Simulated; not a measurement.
**Ba6Y2Ti4O17: field gradients at two levels of theory**

Cell: a computed structure from the Materials Project (it need not be an observed phase), atoms as given.

```cif
data_Ba6Y2Ti4O17
_symmetry_space_group_name_H-M 'P6_3/mmc'
_symmetry_Int_Tables_number 194
_cell_length_a 6.0023
_cell_length_b 6.0023
_cell_length_c 30.0197
_cell_angle_alpha 90.000
_cell_angle_beta 90.000
_cell_angle_gamma 120.000
loop_
_atom_site_label
_atom_site_type_symbol
_atom_site_symmetry_multiplicity
_atom_site_Wyckoff_symbol
_atom_site_fract_x
_atom_site_fract_y
_atom_site_fract_z
Ba1 Ba 4 f 0.3333 0.6667 0.3155
Ba3 Ba 4 f 0.3333 0.6667 0.9104
Ba7 Ba 2 a 0.0000 0.0000 0.0000
Ba10 Ba 2 b 0.0000 0.0000 0.7500
Y Y 4 e 0.0000 0.0000 0.1269
Ti17 Ti 4 f 0.3333 0.6667 0.7962
Ti21 Ti 4 f 0.3333 0.6667 0.0547
O25 O 6 h 0.9632 0.4816 0.2500
O31 O 12 k 0.1758 0.8242 0.8303
O43 O 12 k 0.8318 0.1682 0.9226
O49 O 4 f 0.6667 0.3333 0.4956
```

One atom of each set is listed.

First run. Computed with an electronic-structure code: DFT, PBE, plane waves and PAW, scalar-relativistic, 420 eV cutoff, Γ-centred 4×4×1 k-points, Fermi–Dirac smearing 0.02 eV.

```csv
site,V_zz (10²¹ V/m²),η
Ba1,6.05,0.00
Ba3,-13.74,0.00
Ba7,-13.99,0.00
Ba10,3.71,0.00
Y,-3.99,0.00
Ti17,-0.61,0.00
Ti21,-3.08,0.00
O25,-1.66,0.98
O31,-0.82,0.31
O43,0.86,0.61
O49,-1.57,0.00
```

Second run. The same atoms and settings, except that the functional is r2SCAN and the cutoff is 500 eV.

Question: Given the first result, estimate the second.

Answer: 

```json
{"site": "Ba1", "V_zz": "6.35", "η": "0.00", "change of V_zz": "+0.30"}
{"site": "Ba3", "V_zz": "-14.23", "η": "0.00", "change of V_zz": "-0.49"}
{"site": "Ba7", "V_zz": "-14.63", "η": "0.00", "change of V_zz": "-0.64"}
{"site": "Ba10", "V_zz": "3.76", "η": "0.00", "change of V_zz": "+0.05"}
{"site": "Y", "V_zz": "-4.07", "η": "0.00", "change of V_zz": "-0.08"}
{"site": "Ti17", "V_zz": "-0.54", "η": "0.00", "change of V_zz": "+0.07"}
{"site": "Ti21", "V_zz": "-2.99", "η": "0.00", "change of V_zz": "+0.09"}
{"site": "O25", "V_zz": "-1.82", "η": "0.87", "change of V_zz": "-0.16"}
{"site": "O31", "V_zz": "-0.74", "η": "0.36", "change of V_zz": "+0.08"}
{"site": "O43", "V_zz": "0.80", "η": "0.74", "change of V_zz": "-0.06"}
{"site": "O49", "V_zz": "-1.65", "η": "0.00", "change of V_zz": "-0.08"}
```

The largest change of V_zz is on Ba7, from -13.99 to -14.63. In per cent, |V_zz| changes by +1 to +5 on Ba, +2 on Y, -12 to -3 on Ti, -10 to +9 on O (all sites that start above 0.5).

Without spin–orbit coupling (the program notes it for Ba and Y) the gradients can shift by some per cent, and by up to a factor of two, as the program warns.
For the second run: The largest force is 0.3 eV/Å, so the atoms aren't at the calculated equilibrium and relaxing them would move these values.

Cost: of two timed runs behind this (inputs of 58 atoms), the shorter took 78 s of wall time and the longer 4.6 min, on one thread of Intel Xeon Gold 6455B (Sapphire Rapids). Launch command: `dft run input.yaml --threads 1 --pin off --max-ram 3072MiB --backend cpu --events-out ev --progress --plain --runs-dir out`. The hosts were shared, so the times are rough. The program was a development build.
